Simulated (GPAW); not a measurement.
Mo:

```
Mo
1.0
     2.82448   -0.01805   -0.04836
    -1.42787    2.31755    0.01455
    -0.04517   -0.01038    2.53733
Mo
1
Direct
  0.00000 0.00000 0.50000
```

This isn't the form of Mo at room conditions, which is bcc.

The cell isn't the ideal one: cell sheared at random, sigma 0.01, atoms nudged by 0.01 Å.

| Item | Value |
| --- | --- |
| Program | GPAW 26.7.0 |
| Task | relaxation of cell and atoms |
| Functional | PBE |
| Dispersion | D3(BJ) |
| Potentials or basis | GPAW PAW data sets (gpaw-data 1.2.1) |
| Cutoff | 600 eV |
| Basis | pw |
| k mesh | 11 × 11 × 10 |
| Occupations | fermi-dirac, width 0.01 eV |
| Spin | no spin polarisation |

At the start: pressure -3.8 GPa; volume 16.54 Å³/atom.

Question: Where does the relaxation end?

Answer: Over 21 steps the energy falls by 12.2 meV/atom and the volume is 16.32 Å³/atom (-1.3 %); space group Cmmm (No. 65, to 0.05 Å).

The path:
```
step  energy change (eV)  largest force (eV/Å)  pressure (GPa)  volume (Å³)
   1              0.0000                0.0000           -3.76        16.54
   2             -0.0127                0.0000           -0.24        16.27
   3             -0.0212                0.0000            1.55        16.14
   4             -0.0709                0.0000            6.07        15.85
   5             -0.0072                0.0000            3.43        16.07
   6             -0.0036                0.0000           -1.48        16.37
   7             -0.0076                0.0000            0.21        16.25
   8             -0.0075                0.0000            0.28        16.25
   9             -0.0078                0.0000            0.15        16.26
  10             -0.0104                0.0000            0.10        16.28
  11             -0.0039                0.0000            0.39        16.24
  12             -0.0014                0.0000            0.07        16.25
  13             -0.0075                0.0000            0.25        16.26
  14              0.2808                0.0000            8.28        16.38
  15             -0.0123                0.0000            0.40        16.31
  16             -0.0118                0.0000            0.23        16.28
  17             -0.0136                0.0000            0.30        16.30
  18             -0.0144                0.0000            0.35        16.30
  19             -0.0099                0.0000            0.80        16.26
  20             -0.0121                0.0000           -0.53        16.36
  21             -0.0122                0.0000           -0.11        16.32
```

Final structure:
```
Mo
1.0
     2.91266   -0.01227   -0.00729
    -1.46632    2.25676    0.00128
     0.00410   -0.00040    2.48986
Mo
1
Direct
  0.00000 0.00000 0.50000
```

Caveat: the real-space grid changes only in steps as the cell moves; pairwise dispersion overbinds metals, which lowers pressure and volume.

The PBE+D3(BJ) cell relaxation behind this took 37 min of wall time on one thread of Arm Neoverse V1. The host was shared with other jobs.
